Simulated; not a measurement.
CaZn2Sb2:

```xyz
5
Lattice="4.4410 0.0000 0.0000 -2.2205 3.8460 0.0000 0.0000 0.0000 7.4640" Properties=species:S:1:pos:R:3 pbc="T T T"
Sb    2.2205    1.2820    5.5450
Sb    0.0000    2.5640    1.9190
Zn    2.2205    1.2820    2.7565
Zn    0.0000    2.5640    4.7075
Ca    0.0000    0.0000    0.0000
```

```yaml
Program: an electronic-structure code
Task: relaxation of cell and atoms
Functional: LDA
Potentials_or_basis: built-in PAW
Cutoff: "420 eV (not typed: the program's choice for these potentials)"
k_mesh: 5 × 5 × 3
Occupations: fermi-dirac, width 0.05 eV
Spin: no spin polarisation
```

At the start: volume 25.50 Å³/atom.

Task: Where does the relaxation end?

Result: It ends after 5 steps and the volume is 23.83 Å³/atom (-6.5 %); space group P-3m1 (No. 164, to 0.05 Å).

Step by step:
```tsv
step	energy change (eV)	largest force (eV/Å)	volume (Å³)
1	0.0000	0.1789	127.49
2	-0.0784	0.2950	116.94
3	-0.0996	0.0854	119.20
4	-0.1010	0.0065	119.15
5	-0.0994	0.0067	119.15
```

Final structure:
```
Sb Zn Ca
1.0
     4.38269    0.00000    0.00000
    -2.19135    3.79552    0.00000
     0.00000    0.00000    7.16268
Sb Zn Ca
2 2 1
Direct
  0.66667 0.33333 0.74421
  0.33333 0.66667 0.25579
  0.66667 0.33333 0.36534
  0.33333 0.66667 0.63466
  0.00000 0.00000 0.00000
```

Caveat: the plane-wave basis is chosen anew once the cell has moved, so the energies of steps on either side of that aren't comparable; the PAW data sets come from PBE, with cores solved anew for the run's functional, which leaves a small shift of forces and pressure.

Time and hardware: the LDA cell relaxation behind this (5 atoms in its input) took 4.7 s of wall time on 2 threads of AMD EPYC 9R45 (Zen 5), with a peak memory of 0.46 GiB. Launch command: `dft run input.yaml --threads 2 --pin off --max-ram 5632MiB --backend cpu --events-out ev --progress --plain --runs-dir out`. The host was shared with other jobs. The program was a development build.
